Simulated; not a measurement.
The cell is COD entry 2310909, as deposited and not checked against the literature; nothing was relaxed. The listed cell was then made from it by scaling, straining or moving an atom.

TlSbTe$_{2}$: DFT, PBEsol, all-electron PAW with datasets made for the crystal, scalar-relativistic. What sets it apart from a plain run of this crystal: equal xx and yy strain of -2 %.

Command: `dft run input.yaml --threads 1 --pin off --max-ram 4096MiB --backend cpu --events-out ev --progress --plain --runs-dir out` The run took 37 s on 1 thread of Arm Neoverse V1 (shared host), peak memory 1 GiB.

```yaml
crystal:
  lattice:
    - [2.1682494882, 1.2518394257, 7.76767]
    - [-2.1682494882, 1.2518394257, 7.76767]
    - [0.0, -2.5036788514, 7.76767]
  atoms:
    - { symbol: Tl, position: [0.0, 0.0, 0.0] }
    - { symbol: Sb, position: [0.5, 0.5, 0.5] }
    - { symbol: Te, position: [0.243, 0.243, 0.243] }
    - { symbol: Te, position: [0.757, 0.757, 0.757] }
kpoints:
  mp_grid: { grid: [9, 9, 9] }
scf:
  occupations: { method: fermi_dirac, width: 0.05 }
hamiltonian:
  xc: pbesol
  pseudopotentials: { kind: all_electron, datasets: crystal }
output:
  forces: true
  stress: true
  eigenvalues: true
  efg: { contact_densities: true }
```

Output (standing set-up lines are left out):

```
basis.fft_grid_basis auto: the FFT boxes are laid along the combinations [[1, 0, -1], [0, 1, -1], [0, 0, 1]] of the cell's own vectors, 4.336, 4.336 and 8.161 Å long. The dense box has 24×24×45 points. Along the cell's own vectors, as sized, it would have 45×45×45, 3.52 times as many. Of the 12 symmetry operations that the crystal satisfies within crystal.symmetry.tolerance (time reversal apart; of a slab, those that keep its plane) the dense box along the cell's own vectors carries 12, and the one as laid loses 8 of those. basis.fft_grid_basis: typed keeps the cell's own vectors: state it where this run's energies or levels are differenced outside the engine with another run's, or held beside a run that keeps those vectors.
Crystal: 4 atoms, lattice volume = 126.503 Å³
Basis set: ecut = 240 eV, 1087 PW (Γ), FFT grids on a1−a3, a2−a3, a3, exchange–correlation on 48×48×90 points (8 copies of the dense FFT grid, shifted against one another)
Space group: R-3m (ITA 166), of the structure as read, at distance tolerance 5.0e-5 Å
iter 1 solved again at ethr=1.57e-3 eV; its pass at ethr=1.00e-1 eV (dr2=4.72e-1 eV) is discarded
SCF iter   1: F=—  HF=-1096532.432015 eV  |F-HF|=—  |Δ(HF+E_count)|=         —  Δρ=1.53e-2  dr2=5.89e-1  ethr=1.57e-3  ⟨swp⟩=5.6  Hψ=11848  notcnv=0
preconditioner: auto → Resta (q_TF=auto, 2.146 Å⁻¹)  ε∞=4.2  [insulator: Δε(μ)=0.262 eV  Ē_g=10.047 eV  σ=0.050 eV  W_gap=0.86  n_scr=22 (ndim 8)  ℏωp=18.1 eV  f_vac=0.000  D(μ)=0.07/eV (n_scr^D=0)  ε∞_Penn≈4.2]
SCF iter   2: F=—  HF=-1096532.288517 eV  |F-HF|=—  |Δ(HF+E_count)|=   1.43e-1  Δρ=6.97e-3  dr2=8.96e-2  ethr=1.57e-3  ⟨swp⟩=3.2  Hψ=4114  notcnv=0  defer=1
iter 3 solved again at ethr=2.30e-5 eV; its pass at ethr=2.99e-4 eV (dr2=6.91e-3 eV) is discarded
SCF iter   3: F=—  HF=-1096532.265482 eV  |F-HF|=—  |Δ(HF+E_count)|=   2.30e-2  Δρ=2.37e-3  dr2=6.88e-3  ethr=2.30e-5  ⟨swp⟩=2.0  Hψ=8136  notcnv=0
SCF iter   4: F=—  HF=-1096532.263957 eV  |F-HF|=—  |Δ(HF+E_count)|=   1.52e-3  Δρ=1.05e-3  dr2=1.23e-3  ethr=2.29e-5  ⟨swp⟩=2.0  Hψ=3076  notcnv=0
SCF iter   5: F=—  HF=-1096532.264040 eV  |F-HF|=—  |Δ(HF+E_count)|=   8.26e-5  Δρ=2.20e-4  dr2=7.41e-5  ethr=4.09e-6  ⟨swp⟩=2.3  Hψ=4169  notcnv=0  defer=2
SCF iter   6: F=—  HF=-1096532.264049 eV  |F-HF|=—  |Δ(HF+E_count)|=   9.44e-6  Δρ=7.32e-5  dr2=1.54e-5  ethr=2.47e-7  ⟨swp⟩=3.0  Hψ=3666  notcnv=0
SCF iter   7: F=—  HF=-1096532.264047 eV  |F-HF|=—  |Δ(HF+E_count)|=   2.67e-6  Δρ=3.08e-5  dr2=2.28e-6  ethr=5.13e-8  ⟨swp⟩=3.0  Hψ=3434  notcnv=0  defer=1
SCF iter   8: F=—  HF=-1096532.264047 eV  |F-HF|=—  |Δ(HF+E_count)|=   3.32e-7  Δρ=9.24e-6  dr2=1.85e-7  ethr=7.59e-9  ⟨swp⟩=3.0  Hψ=3548  notcnv=0  defer=1
SCF iter   9: F=-1096532.264047 eV  HF=-1096532.264047 eV  |F-HF|=5.36e-9  |Δ(HF+E_count)|=   1.43e-7  Δρ=2.18e-6  dr2=9.09e-9  ethr=6.16e-10  ⟨swp⟩=3.0  Hψ=3574  notcnv=0
SCF 1 converged in 9 iterations: F = -1096532.264048 eV  dr2 = 9.09e-9
  Residual-converged pass: ⟨swp⟩=3.3  Hψ=4078  notcnv=0  max |occ|·‖R‖ = 6.5e-6 eV (tolerance 6.7e-6 eV)  dr2=9.15e-9  dr2_onsite=2.77e-9  max |Δocc| = 1.1e-9
  greatest PAW one-centre occupation: 0.961 electrons in one spin orbital (limit 2), on the Tl atom at site 0 (counted from 0), in its partial waves of l = 2
SCF converged after 9 iterations
Free energy (F): -1096532.264048 eV
Harris-Foulkes:  -1096532.264048 eV  (|F-HF|=5.36e-9)
Internal energy: -1096532.262776 eV  (E = F + TS)
E sigma→0 (E₀):  -1096532.263412 eV
Entropy (-TS):   -0.001272 eV (-0.318 meV/atom)
Past the cutoff: the bands carry plane waves up to 1.75 times it, of which those up to 1.5 times it add -0.000192 eV an atom, each by itself; the spheres take 0.000317 eV an atom off the energy for waves past 1.75 times it
By the cutoff:   a pressure is off by up to 0.006 GPa (1.2 times the spheres' own share and the shells' term, over an atom's volume, and 0.004 GPa: a bound that held against runs at twice the plane waves)
Past the cutoffs: a stress includes 0.0010 GPa for waves and charges beyond them, in addition to the slope of what the spheres take
In the spheres:  the bands' charges fall short by 3.5e-6 e at most (sound up to 1e-3), those of shells solved beside the bands by 1.1e-6 e (sound up to 5e-4)
Fermi energy:    12.306939 eV
--- Per-component energies (eV) ---
  The terms above E_closure are by the made datasets' own strengths, without shells solved beside the bands.
--- Forces (eV/Å), atoms counted from 1 ---
  atom   1  Tl     0.00000000     0.00000000     0.00000000
  atom   2  Sb    -0.00000000     0.00000000     0.00000000
  atom   3  Te     0.00000000     0.00000000    -0.20068732
  atom   4  Te    -0.00000000    -0.00000000     0.20068732
  max |Σ_I F_I| component: 5.26e-31 eV/Å
--- Stress (GPa, compression-positive) ---
        1.036620       0.000000       0.000000
        0.000000       1.036620      -0.000000
        0.000000      -0.000000      -0.116868
  P = ⅓ Tr σ = 0.6521 GPa (6.521 kbar)
  It holds what live shells' own plane waves past their cutoff add
--- PAW observables at the nuclei: V_zz in 10²¹ V/m², potentials from the cell's mean, atoms counted from 1 ---
  atom   1  Tl V_zz =    -5.442603   η = 0.0000   by run symmetry: allowed
            electrostatic potential = -17129.609319 V   contact ρ = 15254501.841065 e/Å³
  atom   2  Sb V_zz =    +0.203556   η = 0.0000   by run symmetry: allowed
            electrostatic potential = -8406.893903 V   contact ρ = 1348124.956055 e/Å³
  atom   3  Te V_zz =    +2.893952   η = 0.0000   by run symmetry: allowed
            electrostatic potential = -8646.950658 V   contact ρ = 1466495.211957 e/Å³
  atom   4  Te V_zz =    +2.893952   η = 0.0000   by run symmetry: allowed
            electrostatic potential = -8646.950658 V   contact ρ = 1466495.211957 e/Å³
--- Band table (eV; the first three rows and the last of 85) ---
  k-point 0: bands = ["-0.8019", "0.7707", "0.9558", "0.9558", "0.9997", "1.0233", "1.0233", "3.3948", "7.2092", "9.7610", "10.1429", "10.1429", "10.9762", "10.9762", "12.4358", "12.5141", "12.9735", "12.9735", "16.5037"]
  k-point 1: bands = ["-0.6940", "0.6877", "0.9625", "0.9961", "1.0070", "1.0243", "1.1189", "3.4512", "6.8513", "9.6725", "9.7602", "9.8940", "10.7117", "10.8943", "11.7052", "13.1838", "13.2646", "13.9819", "15.7944"]
  k-point 2: bands = ["-0.3853", "0.6149", "0.9744", "0.9902", "1.0262", "1.0319", "1.3363", "3.5191", "6.2707", "8.2999", "9.4372", "9.6267", "10.6520", "10.8132", "11.4639", "13.2525", "13.8413", "14.0334", "16.0196"]
  k-point 84: bands = ["-0.5691", "0.4632", "0.9530", "0.9625", "1.0119", "1.0217", "1.0243", "4.2343", "6.0094", "9.2354", "9.8200", "9.9866", "11.0248", "11.5900", "11.9494", "13.0368", "13.2697", "13.3304", "15.8361"]
```
